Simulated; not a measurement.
# SnPt (P6_3/mmc): equation of state

Aim: energy against volume of SnPt in PBEsol, for its equilibrium volume and stiffness.

Everything below comes from runs of the program. Logs are shortened: lines on timing, memory, paths and dates and some standing lists are left out, and cuts for length are marked.

### Step 1. The structure

The structure is hexagonal, space group P6_3/mmc (No. 194). The conventional cell has a = 4.101 Å, b = 4.101 Å, c = 5.441 Å, α = 90.00°, β = 90.00°, γ = 120.00°. Pt (site symmetry -3m) has 2 Pt at 2.72 Å and 6 Sn at 2.73 Å as nearest neighbours. Sn (site symmetry -6m2) is surrounded by 6 Pt at 2.73 Å.

### Step 2. Equation of state, PBEsol

Potentials or basis: all-electron LAPW, scalar-relativistic.

No new run: the results of the series are fitted here.

What came out:

```
Equilibrium volume                        : 20.02 Å³/atom
Bulk modulus at fixed shape and positions : 149 GPa
Pressure derivative of the bulk modulus   : 5.3
```

Energy against volume, from the lowest point:
```tsv
volume (Å³/atom)	energy (meV/atom)
18.625	51.37
19.022	24.70
19.418	8.00
19.814	0.11
20.210	0.00
20.607	6.74
21.003	19.57
```

Caveat: the cell was scaled at fixed shape and fractional positions, which overstates the stiffness of a crystal with free parameters, most of all of layers and chains. Spin-orbit coupling is left out, which matters for the levels of Pt.

Time and hardware: the PBEsol equation of state behind this (4 atoms in its input) needed 2.6 min on 2 threads of AMD EPYC 7R13 (Zen 3). The host was shared with other jobs. The program was a development build.
